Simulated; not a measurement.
# HfS₂: from supercell energies to defect levels (Ta on the Hf site)

Computed with an electronic-structure code, DFT PBE+D3(BJ), scalar-relativistic, plane waves, PAW. (420 eV cutoff, 2×2×2 k-mesh, shifted by half a step, Gaussian smearing of 0.01 eV, collinear spin in charge 0 alone)

Host crystal, relaxed:

```
Hf S
1.0
     3.60586    0.00000    0.00000
    -1.80293    3.12277    0.00000
     0.00000    0.00000    5.77039
Hf S
1 2
Direct
  0.00000 0.00000 0.00000
  0.66667 0.33333 0.74761
  0.33333 0.66667 0.25239
```

The Ta on the Hf site was set at (0.000, 0.000, 0.000) of the host cell, in a supercell of 27 sites (585 Å³), relaxed at fixed cell in each charge q, from a start with the atoms near it displaced at random. The host's Kohn–Sham gap is 0.85 eV and its static dielectric constant 30.3 (mean). For each charge: the supercell's free energy over the neutral one with q electrons exchanged at the valence band top, F(q) − F(0) + qE_v; the image-charge term; and the term that aligns the potential far from the defect with the host's.

Spin-orbit coupling is left out, which matters for the bands and energies of heavy elements.

| q | F(q) − F(0) + qE_v (eV) | image charge (eV) | alignment (eV) |
| --- | --- | --- | --- |
| +1 | -0.563 | 0.103 | -0.191 |
| 0 | 0.000 | 0.000 | 0.000 |
| -1 | 0.677 | 0.103 | 0.128 |

**Question.** Add the terms and find the levels between neighbouring charges, ε(q/q′) = [A(q′) − A(q)]/(q − q′), with and without the two corrections.

**Answer.** A(q): -0.651 eV for +1, 0.000 eV for 0, 0.908 eV for -1.
```
 level corrected (eV over E_v) uncorrected (eV)
(+1/0)                     0.65              0.56
(0/-1)                     0.91              0.68
```

As a check, a point charge in a simple cubic cell of this volume has q²αe²/(2εL) = 0.081 q² eV (e² = 14.40 eV Å, α = 2.837, L = 8.36 Å); the shape of the real cell and the anisotropy of ε can change it somewhat. The term grows as q², so it pushes donor levels down and acceptor levels up.

**Question.** Which of these charges is lowest with the Fermi level at the valence band top, at mid-gap and at the conduction band bottom?

**Answer.** The line A(q) + qE_F that lies lowest gives the charge: +1 at E_F = 0.00 eV, +1 at E_F = 0.43 eV, 0 at E_F = 0.85 eV. (0/-1) falls outside this Kohn–Sham gap, so the change of charge isn't reached within it; the real gap is usually wider and may hold a localised level, while a level that comes from a carrier in the host's bands only marks the band edge and moves with it. In charge -1 the extra carrier may sit in the host's bands, sampled away from their edge; a term of -0.03 eV would put the level beside it at that edge (it also undoes corrections that don't apply to a spread carrier) and isn't included above. Charges beyond those computed could lie lower near the band edges.

**Question.** The neutral defect forms at 2.05 eV with atoms taken from and returned to the elements. What are the formation energies at those three Fermi levels, and what share of sites would hold the defect at 1200 K with E_F at mid-gap, if the host still stood at that temperature?

**Answer.** E_f = E_f(0) + A(q) + qE_F = 1.40, 1.82, 2.05 eV. In the dilute limit the share is exp(−E_f/k_BT) = exp(−1.824/0.1034) = 2.2×10⁻⁸, leaving out degeneracy and vibrational entropy. Both elements stand at their elemental potentials, a limit that the host or competing compounds often put out of reach. The small cell and the narrow Kohn–Sham gap leave errors of tenths of an eV or more, which change the share by orders of magnitude.

Wall-clock times with 27 atoms in the input, where recorded: PBE+D3(BJ) single point, 6.6 s on 4 threads of Arm Neoverse V2; PBE+D3(BJ) relaxation (3 runs), 89 s to 4.6 min each on 4 threads of AMD EPYC 7R43 (Zen 3). Launch command: `dft run input.yaml --threads 4 --pin off --max-ram 10240MiB --backend cpu --events-out ev --progress --plain --runs-dir out`. The times give a sense of scale, and aren't a controlled comparison. The machines were shared, so the times are rough. The program was a development build.
